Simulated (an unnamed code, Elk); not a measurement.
Ti: Kohn–Sham core eigenvalues

```
CELL_PARAMETERS angstrom
2.95000 0.00000 0.00000
-1.47500 2.55477 0.00000
0.00000 0.00000 4.68600
ATOMIC_POSITIONS crystal
Ti 0.33333 0.66667 0.25000
Ti 0.66667 0.33333 0.75000
```

Atom numbers follow the list: Ti1, Ti2.

The cell is COD entry 9008517, as deposited and not checked against the literature; nothing was relaxed.

Method: DFT, PBE, all-electron APW+lo, Dirac cores, scalar-relativistic bands (Elk 11.2.3 with local patches).

Settings: a Γ-centred 13×13×7 k mesh, Fermi–Dirac smearing of 0.0816 eV, R·Kmax = 8 on the mean sphere radius, lmax = 10, no spin polarisation; the unnamed code's LAPW agrees with Elk's plain run of this crystal in finding no gap (where the two part, Elk's levels and gaps are left out).

Levels are Kohn–Sham eigenvalues in eV below the Fermi level. Cores are solved by the Dirac equation on point nuclei, without Breit or QED terms; the bands are scalar-relativistic. These are initial-state values: measured binding energies are usually larger (except deep s levels of the heaviest atoms), while splittings and shifts carry over better.

Ti1 (sphere radius 2.40 bohr, 20.33 e inside): 1s 4862.2, 2s 531.08, 2p1/2 442.25, 2p3/2 436.47

What are the spin–orbit splittings of the core shells of Ti1?

2p 5.8 eV.

Shifts from these values (positive: deeper below the Fermi level) under changes of the run:

| change | Ti1 1s (eV) | Ti1 2p3/2 (eV) |
| --- | --- | --- |
| volume scaled by 1.02 | +0.06 | +0.06 |
| volume scaled by 0.96 | -0.13 | -0.13 |
| volume scaled by 1.04 | +0.12 | +0.12 |
| volume scaled by 0.98 | -0.06 | -0.06 |
| functional AM05 | -11.78 | -0.53 |
| functional PBEsol | ? | ? |
| volume scaled by 0.99 | -0.03 | -0.03 |
| volume scaled by 1.06 | +0.18 | +0.17 |
| volume scaled by 0.94 | -0.20 | -0.20 |
| volume scaled by 1.01 | +0.03 | +0.03 |

Give the missing entry: row "functional PBEsol", column "Ti1 1s (eV)".

-6.00.

What belongs in the row "functional PBEsol", column "Ti1 2p3/2 (eV)"?

-0.36.

Wall times with 2 atoms in the input: unnamed code, 16 s, on one thread of Arm Neoverse N1 or Intel Xeon 6975P-C (Granite Rapids), where recorded. Time covers all that its run computed. Some hosts were shared with other jobs. The unnamed code was a development build.
